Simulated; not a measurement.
**CsH: the gap under strain**

CsH, Fm-3m, a = 6.376 Å. The program: r2SCAN, PAW, 500 eV, Γ-centred 6×6×4 mesh on 4 atoms, Gaussian smearing 0.02 eV; no spin polarisation. Series: equal strain along all axes, cell held, atoms fixed by symmetry; x is the strain in per cent. The gap is sought over the whole zone.

```
x (%) gap y (eV)
 -6.0           ?
 -4.0       2.520
 -2.0       2.608
  0.0       2.680
  2.0       2.739
  4.0       2.785
  6.0       2.818
```

Problem. Fit y = E0 + c1 x + c2 x² to the other rows, give the deformation potential for this strain, and predict the missing gap.

Solution. Least squares on the rows shown. y = 2.6800 + 0.033098 x − 0.0016920 x². The deformation potential is 100 c1 = 3.31 eV per unit strain of each axis, or a third of that, 1.10 eV, as the usual dE_g/d ln V. At x = -6.0 the fit asked for gives 2.421 eV. The run gave 2.416 eV, so the fit is 0.005 eV too high, a small miss on the scale of the series.

Spin-orbit coupling is left out, which matters for the bands of heavy elements. Semilocal functionals give gaps under the measured ones; changes of the gap mostly carry over better.

Cost: 7 runs of about 1.2 core-minutes in all, on Arm Neoverse V1 (shared hosts).